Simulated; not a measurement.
A series in volume scale on AlN

Results calculated with an electronic-structure code, not measured. Free energy against uniform scaling of the volume at fixed shape and fractions; periodic cell, basis, potentials, k mesh and filling as listed.

The cell before it is scaled or strained (space group P6_3/mmc, No. 194):
```
CELL_PARAMETERS angstrom
3.31210 0.00000 0.00000
-1.65610 2.86840 0.00000
0.00000 0.00000 4.18760
ATOMIC_POSITIONS crystal
Al 0.33333 0.66667 0.75000
Al 0.66667 0.33333 0.25000
N 0.33333 0.66667 0.25000
N 0.66667 0.33333 0.75000
```

Settings of every row: functional PBEsol; dispersion D3(BJ); potentials PAW; wave cutoff 420 eV; density cutoff 1680 eV; k mesh 6x6x4; k shift 0x0x0; occupations fermi dirac; smearing width 0.02 eV; spin none; SCF threshold exponent -8.

Limits: the cell comes from a prototype or a list of computed structures and needn't be the stable phase.

```csv
row,volume scale,V (Å³/atom),energy above lowest point (meV/atom)
1,0.94,9.349,?
2,0.96,9.548,0
3,0.98,9.747,1.3
4,1,9.946,7.8
5,1.02,10.145,19.2
6,1.04,10.344,35.1
7,1.06,10.543,54.8
```

Question: what energy above lowest point should row 1 give?

Worked fit of energy above lowest point. Take u = (V_r/V)^(2/3) − 1 with V_r = 10.046 Å³ an atom, which is twice the finite (Eulerian) strain; such expansions in the strain, on which the Birch-Murnaghan equation of state is built, carry the rest volume and the bulk modulus. The shown rows have u = 0.03448, 0.02035, 0.00669, -0.00652, -0.0193, -0.03168. Least squares give energy above lowest point = 12.99 − 868 × u + 14271 × u² meV/atom; a straight line predicts inner rows, each left out in turn, worse (root mean square 6 against 0.073 meV/atom). The rows lie off it by 0.0, 0.1, 0.0, -0.1, 0.0, 0.0. Its lowest point lies at u = 0.0304, or V = 9.605 Å³ an atom, and the curvature there gives the bulk modulus at fixed shape and fractions, B = (4/9)(1 + u)² E″(u)/V = 225 GPa. Letting shape and atoms relax would as a rule lower it, by much in layered, chain or molecular crystals. The withheld row has u = 0.0491, so the fit gives 12.99 − 868 × (0.0491) + 14271 × (0.0491)² = 4.8 meV/atom.

The calculation gave 4.6 meV/atom. The fit lies 0.2 meV/atom (4.3 % of the value, 0.36 % of the column's range) above it; its largest miss of a shown row is 0.1 meV/atom. This row lies beyond the range of the fit.

Time and hardware: 7 timed runs behind this (inputs of 4 atoms) needed 0.44 to 0.59 s of wall time each (median 0.45 s), on one thread of Arm Neoverse V2. The hosts were shared, so the times are rough. The program was a development build.
